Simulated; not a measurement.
## TiRh under strain

Computed with DFT PBEsol, scalar-relativistic, plane waves, PAW. Settings: 420 eV cutoff, 18×18×16 k-mesh, Gaussian smearing of 0.10 eV, no spin polarisation.

Reference structure (relaxed):

```
CELL_PARAMETERS angstrom
2.92635 0.00000 0.00000
0.00000 2.92635 0.00000
0.00000 0.00000 3.37021
ATOMIC_POSITIONS crystal
Ti 0.50000 0.50000 0.50000
Rh 0.00000 0.00000 0.00000
```

Deformation: shear that moves c along a by the strain times its height over the a-b plane, the cell held and the atoms relaxed, all within the symmetry that the strain leaves. Energies are extrapolated to zero smearing. Stress is positive in compression, on the Cartesian axes of the cell above. On this cell's mesh the reference holds a stress of up to 0.61 GPa.

```tsv
strain (%)	ΔE (meV/atom)	a (Å)	b (Å)	c (Å)	σxx (GPa)	σyy (GPa)	σzz (GPa)	σyz (GPa)	σxz (GPa)	σxy (GPa)
+0.0	0.0	2.926	2.926	3.370	-0.20	-0.20	0.61	0.00	0.00	0.00
+1.0	?	2.926	2.926	3.370	?	?	?	?	?	?
+2.0	1.0	2.926	2.926	3.371	-0.15	-0.22	0.69	0.00	-1.12	0.00
+3.0	2.2	2.926	2.926	3.372	-0.09	-0.22	0.79	0.00	-1.71	0.00
+4.0	4.0	2.926	2.926	3.373	-0.03	-0.21	0.91	0.00	-2.32	0.00
+6.0	?	2.926	2.926	3.376	?	?	?	?	?	?
```

Fill in the row at +1.0 %.

ΔE 0.2 meV/atom; σxx -0.19 GPa; σyy -0.21 GPa; σzz 0.63 GPa; σyz 0.00 GPa; σxz -0.55 GPa; σxy 0.00 GPa.

Fill in the row at +6.0 %.

ΔE 9.2 meV/atom; σxx 0.12 GPa; σyy -0.10 GPa; σzz 1.26 GPa; σyz 0.00 GPa; σxz -3.55 GPa; σxy 0.00 GPa.

Timing: 6 of the runs behind this (PBEsol single point; inputs of 2 atoms) took 8.8 to 75 s of wall time each (median 62 s), on one thread of Arm Neoverse N1 or Arm Neoverse V2. Launch command: `dft run input.yaml --threads 1 --pin off --max-ram 2560MiB --backend cpu --events-out ev --progress --plain --runs-dir out`. The hosts were shared with other jobs. The program was a development build.
